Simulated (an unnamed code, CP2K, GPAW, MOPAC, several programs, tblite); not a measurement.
What each method gives for CsAu (Pm-3m)

CsAu (Pm-3m) from a database of computed structures, relaxed with r2SCAN in the unnamed code, was computed with several methods. The symmetry is Pm-3m (No. 221, cubic); conventional cell a = 4.277 Å, 39.11 Å³ an atom. Cs is surrounded by 8 Au at 3.70 Å; Au is surrounded by 8 Cs at 3.70 Å. The values are computed, spin-unpolarised, and not measurements.

```cif
data_structure
_symmetry_space_group_name_H-M 'Pm-3m'
_symmetry_Int_Tables_number 221
_cell_length_a 4.2767
_cell_length_b 4.2767
_cell_length_c 4.2767
_cell_angle_alpha 90.000
_cell_angle_beta 90.000
_cell_angle_gamma 90.000
_cell_volume 78.22
loop_
_atom_site_label
_atom_site_type_symbol
_atom_site_symmetry_multiplicity
_atom_site_Wyckoff_symbol
_atom_site_fract_x
_atom_site_fract_y
_atom_site_fract_z
_atom_site_occupancy
Cs1 Cs 1 a 0.00000 0.00000 0.00000 1
Au1 Au 1 b 0.50000 0.50000 0.50000 1
```

Gaps and times are for a single point on this cell; volume and bulk modulus come from each method's own relaxation or energy curve at fixed shape. Times are rough, from shared hosts (Arm Neoverse V1), and each method has its own mesh and cell size. A dagger marks a closed or tiny gap in a crystal that DFT finds insulating: a failure of the method or a wrong SCF state. PM7 (MOPAC) and GFN1-xTB (tblite): levels, charges or heat of formation failed a check of plausibility, so no values are given. A star marks a curve whose lowest point is an end point. PM6 (MOPAC), PM7 (MOPAC), GFN1-xTB (tblite), GFN2-xTB (tblite) treat a cluster of cells at its zone centre, which samples few k points: where these miss a band edge, the gap comes out too large for that reason alone. Gaps from k meshes are read at a limited set of points (mesh, symmetry points, PBE's band edges), so each method's own least gap may be somewhat smaller. xTB and the PM methods were fitted mostly to molecules, and can miss a solid's gap by electronvolts. Minimal bases can be far off for gaps. GLLB-SC's gap includes the derivative discontinuity. d marks a direct gap, i an indirect one (no mark: not told apart), a dash a value that wasn't computed or didn't pass its checks.

```
                              method              kind  gap (eV)  own volume (Å³/atom)  bulk modulus (GPa)  atoms computed  processor time
                         PM7 (MOPAC)    semi-empirical         –                     –                   –              16               –
                         PM6 (MOPAC)    semi-empirical      2.87                     –                   –              16               –
light PBE (260 eV and a coarse mesh)  light plane-wave    0.92 i                     –                   –               2          0.83 s
                   GFN1-xTB (tblite)     tight binding         –                     –                   –              16               –
                   GFN2-xTB (tblite)     tight binding     0.00†                     –                   –              16               –
                                 PBE         semilocal    0.99 i                 41.63                  10               2           2.5 s
                              r2SCAN         semilocal    1.32 i                 39.11                  14               2           5.9 s
                      PBE/SZV (CP2K)       small basis    0.41 i                     –                   –               2               –
                      GLLB-SC (GPAW)   model potential      3.03                     –                   –               2               –
                     PBE/DZVP (CP2K)       small basis    0.89 i                42.65*                 10*               2               –
              PBE/single zeta (GPAW)       small basis    1.06 i                     –                   –               2               –
```

Against r2SCAN (1.32 eV) and with closed or daggered gaps left aside, the nearest gap at the points sampled is that of PBE/single zeta (GPAW) (-0.26 eV) and the farthest that of GLLB-SC (GPAW) (+1.71 eV). r2SCAN is only a yardstick of convenience: semilocal gaps usually lie below measured ones, which GLLB-SC and hybrids aim to mend.

Volumes against r2SCAN's: PBE +6.5 %.

No spin-orbit coupling is included; it can move band edges with weight on the heavy atoms by tenths of an eV.
